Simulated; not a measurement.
Runs of the program on GaP. Symmetry: P6_3mc, No. 186, hexagonal system. Conventional cell: a = 3.842 Å, b = 3.842 Å, c = 6.333 Å, α = 90.00°, β = 90.00°, γ = 120.00°. Ga (site symmetry 3m) is surrounded by 4 P at 2.36 to 2.37 Å. P (site symmetry 3m) has 4 Ga at 2.36 to 2.37 Å as nearest neighbours. Measurements of this composition are mostly on another form, of space group No. 216.

| cell | gap on the mesh (eV) | pressure (GPa) |
| --- | --- | --- |
| relaxed | (a) | 0.0 |
| relaxed to 30 GPa | (b) | 30.0 |
| relaxed to 10 GPa | 1.25 | 10.0 |
| relaxed to 5 GPa | 1.32 | 5.0 |
| relaxed to 20 GPa | 1.11 | 20.0 |

Alike in all rows: task relaxation of cell and atoms; level PBEsol; potentials or basis all-electron LAPW, scalar-relativistic; no spin polarisation; k mesh 8 × 8 × 4; smearing fermi-dirac 0.05 eV; basis error allowed 0.002 eV/atom.

Problem. Estimate the missing entries.

Solution. (a) 1.29; (b) 0.99.

A k mesh can miss the band edges, and the runs leave out spin-orbit coupling on Ga.

Timing: 5 timed runs behind this (PBEsol cell relaxation; inputs of 4 atoms) took 46 to 94 s of wall time each (median 64 s), on 2 threads of Arm Neoverse V2. The hosts were shared, so the times are rough. The program was a development build.
